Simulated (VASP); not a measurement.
# BaZrO3 in VASP: one cell, several levels of theory

Aim: gap, levels, forces and stress of BaZrO3 in the cubic perovskite structure at fixed geometry. Runs: PBE, r2SCAN. The results are then set beside those of the unnamed code for the same cell.

Program: VASP 6.6.1. PAW datasets, plane waves. Calculated at 0 K for a non-magnetic cell.

**What is known from experiment.**

The cubic cell edge at room temperature is 4.192 ± 0.001 Å by X-ray diffraction on powder made by solid-state reaction [2]. A reference work gives 4.1924 ± 0.0007 Å for undoped powder [3]. Zr K-edge EXAFS at room temperature gives a first-shell Zr–O distance of 2.11 ± 0.01 Å [2], slightly more than half the cell edge.

Infrared reflectivity on the (001) face of a floating-zone crystal, analysed by Kramers-Kronig transformation, gives zone-centre TO modes at 123, 217 and 516 cm⁻¹ and LO modes at 144, 398 and 701 cm⁻¹ [4].

At the R point, the Ba-dominated acoustic mode hardly changes with temperature. Its average energy is 13.0 meV by inelastic neutron scattering and 13.4 meV by inelastic X-ray scattering, both on floating-zone crystals [7]. The branch tends towards about 11 meV at M [7].

The antiphase octahedral tilt mode at R softens strongly on cooling. Neutron scattering gives 9.4 meV at 296 K and 5.6 meV at 2 K, from fits with an ad hoc asymmetric lineshape; X-ray scattering gives 8.3 meV at room temperature and 5.2 meV at 80 K [7]. Earlier powder work, quoted in the same paper, found 5.8 meV at 5 K but an energy that stayed essentially constant on heating [7]. Even near 2 K, zero-point motion stiffens this anharmonic mode, so a harmonic calculation on the static lattice should give a lower, possibly imaginary, frequency.

Single-crystal Raman spectra at 4 K show peaks at 451, 648, 741 and 838 cm⁻¹ [1]. The upper three lie at 613, 728 and 843 cm⁻¹ at 1200 K, much smaller shifts than thermal softening commonly produces [1]. First-order scattering is forbidden in the cubic phase, so these peaks are not to be compared with zone-centre modes. A later study assigns the cubic-phase spectrum to two-phonon scattering [8], but the overtone density of states does not account for the three lower peaks [1].

Under pressure, Raman scattering on a floating-zone crystal places the transition to rhombohedral R-3c at 8.4 GPa at room temperature, the symmetry being assigned from the spectra [8]. Two earlier results are quoted there: 9 GPa for the same transition in ceramics, by Raman scattering, and 17.2 GPa for a single transition to tetragonal I4/mcm in commercial powder, by synchrotron diffraction [8].

The remaining values are compiled and are not fine tests. Mean linear expansion coefficients are 4.7 × 10⁻⁶ K⁻¹ for 100–300 K, 7.5 ± 0.2 × 10⁻⁶ K⁻¹ for 298–1675 K and 8.02 × 10⁻⁶ K⁻¹ for 30–1000 °C [9]. At 298.15 K the heat capacity is 24.31 cal K⁻¹ mol⁻¹ [6] and the standard entropy 29.8 cal K⁻¹ mol⁻¹ [5].

Two compiled ceramic values are doubtful. An elastic modulus of 181 GPa [10] is well below the roughly 240 GPa usual for dense material, and a relative permittivity of 32 at 1 MHz [11] is somewhat below the usual value of about 40.

Sources

[1] "Lattice dynamics and Raman spectrum of BaZrO3 single crystals" (2019, arXiv:1907.02008)
[2] "EXAFS study of lead-free relaxor ferroelectric BaTi(1-x)Zr(x)O3 at the Zr K-edge" (2006, arXiv:cond-mat/0602127)
[3] a printed reference work, on structure of gallium-doped barium zirconate proton conductors
[4] "Pressure-Dependent Structure of BaZrO3 Crystals as Determined by Raman Spectroscopy" (2022, doi:10.3390/ma15124286)
[5] a printed reference work, on thermochemical data of barium, beryllium, bismuth, boron compounds
[6] a printed reference work, on thermochemical properties of barium and beryllium compounds
[7] "Anharmonicity of the antiferrodistortive soft mode in barium zirconate BaZrO$_3$" (2023, arXiv:2303.12548)
[8] "Pressure-dependent structure of BaZrO$_3$ crystals as determined by Raman Spectroscopy" (2022, arXiv:2206.14042)
[9] a printed reference work, on thermal expansion of barium zirconate and cerate perovskites
[10] a printed reference work, on thermal barrier coatings and ceramic top-layer materials
[11] a printed reference work, on dielectric properties of high-frequency capacitor ceramics

The runs below aren't set against these values.

## 1. The cell

The cell comes from an earlier relaxation with r2SCAN in another program.

It is cubic, Pm-3m (No. 221); a = 4.205 Å in the conventional setting, 14.87 Å³ an atom. Ba has 12 O at 2.97 Å; Zr has 6 O at 2.10 Å; O has 2 Zr at 2.10 Å and 4 Ba at 2.97 Å.

The structure in full:

```xyz
5
Lattice="4.2054 0.0000 0.0000 0.0000 4.2054 0.0000 0.0000 0.0000 4.2054" Properties=species:S:1:pos:R:3 pbc="T T T"
Ba    0.0000    0.0000    0.0000
Zr    2.1027    2.1027    2.1027
O     2.1027    2.1027    0.0000
O     2.1027    0.0000    2.1027
O     0.0000    2.1027    2.1027
```

## 2. PBE

The input, INCAR:

```
ENCUT = 520.000000
SIGMA = 0.020000
EDIFF = 1.00e-07
GGA = PE
PREC = Accurate
IBRION = -1
ISIF = 2
ISMEAR = -1
NBANDS = 28
NELM = 120
NSW = 0
LASPH = .TRUE.
LCHARG = .FALSE.
LWAVE = .FALSE.
LREAL = .FALSE.
```

The input, KPOINTS:

```
KPOINTS created by Atomic Simulation Environment
0
Gamma
6 6 6
0 0 0
```

The input, KPOINTS_OPT:

```
special points
4
Reciprocal
0.0000000000 0.0000000000 0.0000000000 1
0.0000000000 0.5000000000 0.0000000000 1
0.5000000000 0.5000000000 0.0000000000 1
0.5000000000 0.5000000000 0.5000000000 1
```

The input, POSCAR:

```
Ba Zr O
 1.0000000000000000
     4.2053551814048991   -0.0000000000000000    0.0000000000000000
     0.0000000000000000    4.2053551814048991    0.0000000000000000
     0.0000000000000000    0.0000000000000000    4.2053551814048991
 Ba  Zr  O
   1   1   3
Cartesian
 -0.0000000000000000 -0.0000000000000000  0.0000000000000000
  2.1026775907024495  2.1026775907024495  2.1026775907024495
  2.1026775907024495  2.1026775907024495  0.0000000000000000
  2.1026775907024495 -0.0000000000000000  2.1026775907024495
  0.0000000000000000  2.1026775907024495  2.1026775907024495
```

Potentials: the recommended PBE PAW datasets, 40 valence electrons in the neutral cell.

Launch:

```bash
$ mpirun -np 1 vasp_std
```

Standard output, without the iteration lines:

```text
POSCAR found type information on POSCAR BaZrO
 POSCAR found :  3 types and       5 ions
 LDA part: xc-table for (Slater+PW92), standard interpolation
 POSCAR, INCAR and KPOINTS ok, starting setup
 FFT: planning ... GRIDC
 FFT: planning ... GRID_SOFT
 FFT: planning ... GRID
 WAVECAR not read
 entering main loop
 Start KPOINTS_OPT (optional k-point list driver)
k-point batch [1-4\4]
```

OSZICAR:

```text
N       E                     dE             d eps       ncg     rms          rms(c)
DAV:   1     0.312934744307E+03    0.31293E+03   -0.21904E+04  1120   0.140E+03
DAV:   2    -0.283640792835E+02   -0.34130E+03   -0.33058E+03  1408   0.352E+02
DAV:   3    -0.487278192268E+02   -0.20364E+02   -0.20288E+02  1736   0.810E+01
DAV:   4    -0.492948011392E+02   -0.56698E+00   -0.56634E+00  1540   0.108E+01
DAV:   5    -0.493074584678E+02   -0.12657E-01   -0.12656E-01  1588   0.123E+00    0.283E+01
DAV:   6    -0.418074062987E+02    0.75001E+01   -0.38238E+01  1316   0.382E+01    0.125E+01
DAV:   7    -0.417209456249E+02    0.86461E-01   -0.27687E+00  1548   0.911E+00    0.762E+00
DAV:   8    -0.417098447215E+02    0.11101E-01   -0.36355E-01  1308   0.432E+00    0.725E-01
DAV:   9    -0.417052893647E+02    0.45554E-02   -0.65593E-02  1532   0.140E+00    0.530E-01
DAV:  10    -0.417070116961E+02   -0.17223E-02   -0.17086E-02  1536   0.105E+00    0.264E-01
DAV:  11    -0.417065660721E+02    0.44562E-03   -0.21777E-03  1400   0.374E-01    0.396E-02
DAV:  12    -0.417066283564E+02   -0.62284E-04   -0.18943E-04  1292   0.934E-02    0.433E-02
DAV:  13    -0.417066260332E+02    0.23232E-05   -0.31721E-05  1652   0.375E-02    0.588E-03
DAV:  14    -0.417066263740E+02   -0.34076E-06   -0.43777E-06  1324   0.154E-02    0.404E-03
DAV:  15    -0.417066263532E+02    0.20822E-07   -0.31919E-07  1216   0.367E-03
   1 F= -.41706626E+02 E0= -.41706626E+02  d E =-.144813E-11
       N       E                     dE             ncg
DAV:   1     0.139567167254E+04   -0.34643E+04      224
DAV:   2     0.105257710010E+03   -0.12904E+04      272
DAV:   3     0.178762146947E+02   -0.87381E+02      388
DAV:   4     0.162681087019E+02   -0.16081E+01      280
DAV:   5     0.162086580489E+02   -0.59451E-01      340
DAV:   6     0.162078396545E+02   -0.81839E-03      280
DAV:   7     0.162078266227E+02   -0.13032E-04      336
DAV:   8     0.162078264476E+02   -0.17504E-06      268
DAV:   9     0.162078264450E+02   -0.25957E-08      208
```

The lines after F= are the extra pass for the points of KPOINTS_OPT, at fixed density; their E is not a total energy.

OUTCAR, selected sections:

```text
k-points           NKPTS =     20   k-points in BZ     NKDIM =     20   number of bands    NBANDS=     28

   NELECT =      40.0000    total number of electrons

   dimension x,y,z NGX =    32 NGY =   32 NGZ =   32
   dimension x,y,z NGXF=    64 NGYF=   64 NGZF=   64

  energy-cutoff  :      520.00
  volume of cell :       74.37
      direct lattice vectors                 reciprocal lattice vectors
     4.205355181  0.000000000  0.000000000     0.237792043  0.000000000  0.000000000
     0.000000000  4.205355181  0.000000000     0.000000000  0.237792043  0.000000000
     0.000000000  0.000000000  4.205355181     0.000000000  0.000000000  0.237792043

 k-points in reciprocal lattice and weights: KPOINTS created by Atomic Simulation Env
   0.00000000  0.00000000  0.00000000       0.005
   0.16666667  0.00000000  0.00000000       0.028
   0.33333333  0.00000000  0.00000000       0.028
   0.50000000  0.00000000  0.00000000       0.014
   0.16666667  0.16666667  0.00000000       0.056
   0.33333333  0.16666667  0.00000000       0.111
   0.50000000  0.16666667  0.00000000       0.056
   0.33333333  0.33333333  0.00000000       0.056
[... 12 more k-points ...]

 E-fermi :   4.1906

 k-point     1 :       0.0000    0.0000    0.0000
  band No.  band energies     occupation
      1     -43.3637      2.00000
      2     -21.6285      2.00000
      3     -21.5113      2.00000
      4     -21.5113      2.00000
      5     -21.5113      2.00000
      6     -12.6366      2.00000
      7     -12.3495      2.00000
      8     -12.3495      2.00000
      9      -6.7633      2.00000
     10      -6.7633      2.00000
     11      -6.7633      2.00000
     12       2.2534      2.00000
     13       2.2534      2.00000
     14       2.2534      2.00000
     15       2.7478      2.00000
     16       2.7478      2.00000
     17       2.7478      2.00000
     18       3.4828      2.00000
     19       3.4828      2.00000
     20       3.4828      2.00000
     21       6.8853      0.00000
     22       6.8853      0.00000
     23       6.8853      0.00000
     24       8.3595      0.00000
     25       8.3595      0.00000
     26       9.5412      0.00000
     27      11.0595      0.00000
     28      11.0595      0.00000

 k-point     2 :       0.1667    0.0000    0.0000
  band No.  band energies     occupation
      1     -43.3629      2.00000
      2     -21.7080      2.00000
      3     -21.5096      2.00000
      4     -21.5096      2.00000
      5     -21.4781      2.00000
      6     -12.6402      2.00000
      7     -12.3438      2.00000
      8     -12.1725      2.00000
      9      -6.7467      2.00000
     10      -6.7467      2.00000
     11      -6.7150      2.00000
     12       1.8100      2.00000
     13       2.1659      2.00000
     14       2.1659      2.00000
     15       2.5032      2.00000
     16       2.5032      2.00000
     17       2.5529      2.00000
     18       2.8455      2.00000
     19       3.3962      2.00000
     20       3.3962      2.00000
     21       6.9803      0.00000
     22       7.4831      0.00000
     23       7.4831      0.00000
     24       8.7844      0.00000
     25       8.8034      0.00000
     26      10.1170      0.00000
     27      11.0604      0.00000
     28      11.8489      0.00000

 k-point     3 :       0.3333    0.0000    0.0000
  band No.  band energies     occupation
      1     -43.3613      2.00000
      2     -21.8356      2.00000
      3     -21.5063      2.00000
      4     -21.5063      2.00000
      5     -21.4385      2.00000
      6     -12.7387      2.00000
      7     -12.3322      2.00000
      8     -11.6965      2.00000
      9      -6.7130      2.00000
     10      -6.7130      2.00000
     11      -6.6196      2.00000
     12       0.6776      2.00000
     13       1.9499      2.00000
     14       1.9499      2.00000
     15       2.1350      2.00000
     16       2.1350      2.00000
     17       2.1629      2.00000
     18       2.2142      2.00000
     19       3.2876      2.00000
     20       3.2876      2.00000
     21       7.1962      0.00000
     22       8.6799      0.00000
     23       8.6799      0.00000
     24       9.6487      0.00000
     25       9.7865      0.00000
     26      11.0542      0.00000
     27      11.2733      0.00000
     28      11.4624      0.00000

 k-point     4 :       0.5000    0.0000    0.0000
  band No.  band energies     occupation
      1     -43.3605      2.00000
      2     -21.8938      2.00000
      3     -21.5047      2.00000
      4     -21.5047      2.00000
      5     -21.4222      2.00000
      6     -12.7954      2.00000
      7     -12.3262      2.00000
      8     -11.4313      2.00000
      9      -6.6959      2.00000
     10      -6.6959      2.00000
     11      -6.5723      2.00000
     12       0.0868      2.00000
     13       1.8200      2.00000
     14       1.8200      2.00000
     15       1.9389      2.00000
     16       2.0010      2.00000
     17       2.0010      2.00000
     18       2.0638      2.00000
     19       3.2502      2.00000
     20       3.2502      2.00000
     21       7.3219      0.00000
     22       9.3626      0.00000
     23       9.3626      0.00000
     24      10.1127      0.00000
     25      10.3524      0.00000
     26      10.9847      0.00000
     27      11.0389      0.00000
     28      12.1705      0.00000

 k-point     5 :       0.1667    0.1667    0.0000
  band No.  band energies     occupation
      1     -43.3621      2.00000
      2     -21.7254      2.00000
      3     -21.5712      2.00000
      4     -21.5080      2.00000
      5     -21.4461      2.00000
      6     -12.5901      2.00000
      7     -12.2156      2.00000
      8     -12.1588      2.00000
      9      -6.7881      2.00000
     10      -6.7273      2.00000
     11      -6.6519      2.00000
     12       1.5850      2.00000
     13       1.8594      2.00000
     14       1.9904      2.00000
     15       2.0751      2.00000
     16       2.2881      2.00000
     17       2.6651      2.00000
     18       2.7596      2.00000
     19       3.1175      2.00000
     20       3.2872      2.00000
     21       7.5273      0.00000
     22       7.5949      0.00000
     23       7.8056      0.00000
     24       9.2424      0.00000
     25       9.2445      0.00000
     26      10.4743      0.00000
     27      11.4948      0.00000
     28      11.7805      0.00000

[... the tables of k-points 6 to 20 left out ...]

  Total        1.5848974      1.5848974      1.5848974     -0.0000000     -0.0000000      0.0000000
  in kB       34.1431575     34.1431575     34.1431575     -0.0000000     -0.0000000      0.0000000
  external PRESSURE =      34.1431575 kB  Pullay stress =       0.0000000 kB

 POSITION                                       TOTAL-FORCE (eV/Angst)
 -----------------------------------------------------------------------------------
      0.00000      0.00000      0.00000         0.000000      0.000000      0.000000
      2.10268      2.10268      2.10268         0.000000      0.000000      0.000000
      2.10268      2.10268      0.00000         0.000000      0.000000      0.000000
      2.10268      0.00000      2.10268         0.000000      0.000000      0.000000
      0.00000      2.10268      2.10268         0.000000      0.000000      0.000000
 -----------------------------------------------------------------------------------
    total drift:                                0.000000     -0.000000     -0.000000

  FREE ENERGIE OF THE ION-ELECTRON SYSTEM (eV)
  ---------------------------------------------------
  free  energy   TOTEN  =       -41.7066263532 eV

  energy  without entropy=      -41.7066263532  energy(sigma->0) =      -41.70662635
```

Hardware: 1 MPI rank of Intel Xeon Platinum 8488C, shared host.

The levels at the points of KPOINTS_OPT are read from vasprun.xml.

Near the gap, in eV above the top of the last filled band v; c is the band after it:

```csv
point,v−1,v,c,c+1
Γ,-0.24,-0.24,3.17,3.17
X,-0.47,-0.47,3.60,5.64
M,-0.81,-0.08,5.61,5.61
R,0.00,0.00,5.94,5.94
```

The PBE gap is 3.17 eV and indirect (R to Γ), with 3.40 eV as the least direct one. The pressure is 3.41 GPa; the forces vanish within 0.01 eV/Å.

(Continued in part 2 of 2.)

Wall-clock times with 5 atoms in the input: PBE single point, 39 s; r2SCAN single point, 1.7 min. They ran on one MPI rank of Intel Xeon Platinum 8488C. This isn't a like-for-like benchmark. The machines were shared, so the times are rough.
